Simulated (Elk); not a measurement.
TiO2 (Anatase):

```
CELL_PARAMETERS angstrom
-1.89210 1.89210 4.75730
1.89210 -1.89210 4.75730
1.89210 1.89210 -4.75730
ATOMIC_POSITIONS crystal
Ti 0.75000 0.25000 0.50000
Ti 0.00000 0.00000 0.00000
O 0.79190 0.79190 0.00000
O 0.54190 0.04190 0.50000
O 0.95810 0.45810 0.50000
O 0.20810 0.20810 0.00000
```

Base run:

* Program: Elk 11.2.3 (patched build)
* Functional: LDA
* Potentials or basis: APW+lo
* rgkmax: 8
* k mesh: 10 × 10 × 10
* Occupations: fermi-dirac, width 0.05 eV
* Spin: no spin polarisation

Its results: band gap on the k mesh 2.02 eV, indirect (least direct gap 2.36 eV).

Q: The run is repeated on the same cell with these changes: functional from LDA to TB-mBJ. What comes out?

A: Band gap on the k mesh 2.90 eV, indirect (least direct gap 3.25 eV).

Caveats: this is a model potential without an energy functional, so only levels have meaning (some runs).

Not every run made on this cell is shown here.

Wall-clock times with 6 atoms in the input: LDA band structure, 2 min; TB-mBJ band structure, 9 min. They ran on 8 threads of AMD EPYC 9R45 (Zen 5). Launch command: `OMP_NUM_THREADS=8 elk`. The times give a sense of scale, and aren't a controlled comparison. The hosts were shared with other jobs.
